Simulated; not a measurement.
The system is SnAs.

```
CELL_PARAMETERS angstrom
0.00000 2.84050 2.84050
2.84050 0.00000 2.84050
2.84050 2.84050 0.00000
ATOMIC_POSITIONS crystal
Sn 0.00000 0.00000 0.00000
As 0.50000 0.50000 0.50000
```

Base run:

| Quantity | Value |
| --- | --- |
| Program | unnamed code |
| Functional | PBEsol |
| Potentials or basis | all-electron LAPW, scalar-relativistic |
| Cutoff | 228 eV (chosen from the basis error) |
| Basis error allowed | 0.001 eV/atom |
| k mesh | 8 × 8 × 8 |
| Occupations | fermi-dirac, width 0.05 eV |
| Spin | no spin polarisation |

Its results: pressure 1.4 GPa.

The run is repeated on the same cell with these changes: functional from PBEsol to r2SCAN. What comes out?

Pressure 2.9 GPa.

Time and hardware: of two timed runs behind this (inputs of 2 atoms), the shorter took 10 s of wall time and the longer 13 s, on one thread of Arm Neoverse V2. The hosts were shared, so the times are rough. The program was a development build.
